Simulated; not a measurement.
Runs of the program on Zr2CN. The structure is trigonal, space group R-3m (No. 166). The conventional cell has a = 3.290 Å, b = 3.290 Å, c = 16.118 Å, α = 90.00°, β = 90.00°, γ = 120.00°. Around Zr (site symmetry 3m) lie 3 C at 2.32 Å and 3 N at 2.34 Å. N (site symmetry -3m) has 6 Zr at 2.34 Å as nearest neighbours. C (site symmetry -3m) has 6 Zr at 2.32 Å as nearest neighbours. The cell comes from a database or a generator and needn't be the stable form of this composition.

```csv
level,U,hubbard projectors,double counting,gap on the mesh (eV),pressure (GPa),largest force (eV/Å)
PBEsol+U,Zr d U = 4 eV,ortho-atomic (the default),fll (the default),none,(a),0.02
PBEsol,-,-,-,none,-5.9,0.09
PBEsol+U,Zr d U = 2 eV,ortho-atomic (the default),fll (the default),none,-3.5,0.03
PBEsol+U,Zr d U = 8 eV,ortho-atomic (the default),fll (the default),none,5.4,0.13
PBEsol+U,Zr d U = 1 eV,ortho-atomic (the default),fll (the default),none,(c),(b)
```

Alike in all rows: task band structure; potentials or basis built-in PAW; no spin polarisation; cell as given; k mesh 9 × 9 × 9; cutoff (eV) 420; smearing fermi-dirac 0.05 eV.

**Question.** Estimate the missing entries.

**Answer.** (a) -0.8; (b) 0.06; (c) -4.7.

Caveats: the PAW data sets come from PBE, with cores solved anew for the run's functional, which leaves a small shift of forces and pressure; U without spin polarisation on a metal has little footing (some runs).

A k mesh can miss the band edges, and the runs leave out spin-orbit coupling on Zr.

A gap of «none» marks a metal or a gap under the smearing width.

Wall time of the runs with 4 atoms in the input: PBEsol band structure, 3 s; PBEsol+U band structure (4 runs), 3.7 to 4.3 s each. They ran on 2 threads of Intel Xeon 6975P-C (Granite Rapids). Launch command: `dft run input.yaml --threads 2 --pin off --max-ram 5632MiB --backend cpu --events-out ev --progress --plain --runs-dir out`. This isn't a like-for-like benchmark. The hosts were shared with other jobs. The program was a development build.
